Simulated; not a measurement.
# Sn2Ir: single point with PBE

The system is Sn2Ir.

```
CELL_PARAMETERS angstrom
0.00000 3.16900 3.16900
3.16900 0.00000 3.16900
3.16900 3.16900 0.00000
ATOMIC_POSITIONS crystal
Ir 0.00000 0.00000 0.00000
Sn 0.75000 0.75000 0.75000
Sn 0.25000 0.25000 0.25000
```

| Item | Value |
| --- | --- |
| Program | unnamed code |
| Task | single point |
| Functional | PBE |
| Potentials or basis | built-in PAW |
| Cutoff | 420 eV (not typed: the program's choice for these potentials) |
| k mesh | 7 × 7 × 7 |
| Occupations | gaussian, width 0.017 eV |
| Spin | no spin polarisation |

The pressure is 5.2 GPa and the band gap on the k mesh is none (metal or under the smearing width).

Levels at points of the mesh, in eV from the Fermi level:
```csv
k point,band 20,band 21,band 22,band 23,band 24,band 25,band 26,band 27
"(0.00, 0.00, 0.00)",-2.12,-2.12,3.65,3.65,3.65,3.98,3.98,3.98
```

It took 0.65 s on 2 threads of Intel(R) Xeon(R) 6975P-C (Granite Rapids), on a shared host, peak memory 0.38 GiB.

The run has no spin-orbit coupling, so splittings on Ir are missing.
